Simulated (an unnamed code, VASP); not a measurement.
## Two plane-wave programs on Cr

```
CELL_PARAMETERS angstrom
-1.39423 1.39423 1.39423
1.39423 -1.39423 1.39423
1.39423 1.39423 -1.39423
ATOMIC_POSITIONS crystal
Cr 0.00000 0.00000 0.00000
```

Alike in both runs: task electric field gradients; functional LDA; k mesh 22 × 22 × 22; occupations gaussian, width 0.05 eV; no spin polarisation.

```csv
,VASP,unnamed code
version,VASP 6.6.1,unnamed code
potentials or method,"VASP PAW LDA potentials, release 64 (Cr_pv)","scalar-relativistic, plane waves, PAW"
plane-wave cutoff (eV),520,420
valence electrons in the cell,12,14
```

|  | VASP | unnamed code | unnamed code less VASP |
| --- | --- | --- | --- |
| gap on the k mesh at the Fermi level (eV) | none | none | - |
| pressure (GPa) | 0.1 | 0.0 | -0.06 |
| Vzz of the field gradient on the site that differs most (V/Å²) | 0.0 | 0.0 | -0.01 |

A gap of «none» marks a metal or a gap that the smearing closes. The two sets of potentials don't hold the same shells in valence.

Caveats: the run has no spin polarisation. Spin polarisation is off, so any magnetic state and its effect on volume and gap are missing.

Cost of the runs:

- unnamed code: 2.7 s of wall time on 1 thread of an Arm Neoverse V2, started by `dft run input.yaml --threads 1 --pin off --max-ram 2560MiB --backend cpu --events-out ev --progress --plain --runs-dir out`.

Each time is that of a single run on a shared host, so it is rough. A time includes anything else that the run computed. The unnamed code was a development build. These times show the scale of the cost.
